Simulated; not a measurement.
A plane-wave DFT run (scalar-relativistic PAW potentials unless the input names others): input and command.

```yaml
crystal:
  lattice:
    - [-2.0086362684, 2.0086362684, 6.3953614735]
    - [2.0086362684, -2.0086362684, 6.3953614735]
    - [2.0086362684, 2.0086362684, -6.3953614735]
  atoms:
    - { symbol: Ba, position: [0.0, 0.0, 0.0], spin: 2.0 }
    - { symbol: As, position: [0.3576706152, 0.3576706152, 0.0] }
    - { symbol: As, position: [0.6423293848, 0.6423293848, 0.0] }
    - { symbol: Rh, position: [0.75, 0.25, 0.5] }
    - { symbol: Rh, position: [0.25, 0.75, 0.5] }
basis:
  ecutwfc: 420
kpoints:
  mp_grid: { grid: [12, 12, 12] }
hamiltonian:
  xc: pbesol
scf:
  occupations: { method: gaussian, width: 0.1 }
  max_iter: 50
output:
  forces: true
  eigenvalues: true
  stress: true
```

```bash
dft run input.yaml --threads 2 --pin off --max-ram 7168MiB --backend cpu --events-out ev --progress --plain --runs-dir out
```

Question: What is wrong with this input?

Answer: The program refuses it, because of a moment without spin polarisation (crystal.atoms[0].spin: not typed → 2.0). Without that key it is accepted.

Abridged log:
```
Error: inconsistent input (magnetization.spin_polarized): false but per-atom `spin:`, `per_species`, `initial_magnetization`, `magnetic_field`, or `spin_locking` is set
```